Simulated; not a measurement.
All cells below were computed with PBE (plane-wave PAW, no spin polarisation, atoms fixed as given).

Task: Rank them by the largest force on an atom, smallest first.
A.
K4HgP2 (420 eV, 5×5×5 mesh on the cell that ran, as a rule the primitive one, fermi-dirac 0.0109 eV)
Space group R-3m:H (No. 166). a = 5.688 Å, b = 5.688 Å, c = 27.060 Å, α = 90.00°, β = 90.00°, γ = 120.00°
```csv
atom,site,symmetry,x,y,z
K,6c,3m,0.6667,0.3333,0.7224
Hg,3a,-3m,0.0000,0.0000,0.0000
P,6c,3m,0.3333,0.6667,0.7550
K,6c,3m,0.3333,0.6667,0.8747
```
B.
Ba2NaReO6 (420 eV, 5×5×5 mesh on the cell that ran, as a rule the primitive one, fermi-dirac 0.1 eV)
Space group Fm-3m (No. 225). a = 8.323 Å, b = 8.323 Å, c = 8.323 Å, α = 90.00°, β = 90.00°, γ = 90.00°
| atom | site | symmetry | x | y | z |
| --- | --- | --- | --- | --- | --- |
| Na | 4b | m-3m | 0.5000 | 0.0000 | 0.0000 |
| Ba | 8c | -43m | 0.2500 | 0.7500 | 0.7500 |
| Re | 4a | m-3m | 0.0000 | 0.0000 | 0.0000 |
| O | 24e | 4m.m | 0.2240 | 0.0000 | 0.0000 |
C.
K2ReBr6 (420 eV, 6×6×6 mesh on the cell that ran, as a rule the primitive one, fermi-dirac 0.1 eV)
Space group Fm-3m (No. 225). a = 10.387 Å, b = 10.387 Å, c = 10.387 Å, α = 90.00°, β = 90.00°, γ = 90.00°
```
atom  site  symmetry       x       y       z
  Re    4a      m-3m  0.0000  0.0000  0.0000
  Br   24e      4m.m  0.2390  0.0000  0.0000
   K    8c      -43m  0.2500  0.7500  0.7500
```

Result: A (0.20 eV/Å), C (0.41 eV/Å), B (0.93 eV/Å).

Origins: K4HgP2, a database entry at a rescaled volume; K2ReBr6, a database entry at a rescaled volume; Ba2NaReO6, a database entry at a rescaled volume. Caveats for one or more cells: many states at the Fermi level without spin polarisation, so a magnetic state may lie lower.

Run times: 3 timed runs behind this (inputs of 7 to 10 atoms) took 51 to 59 s of wall time each, on one thread (processor not recorded). The program was a development build.
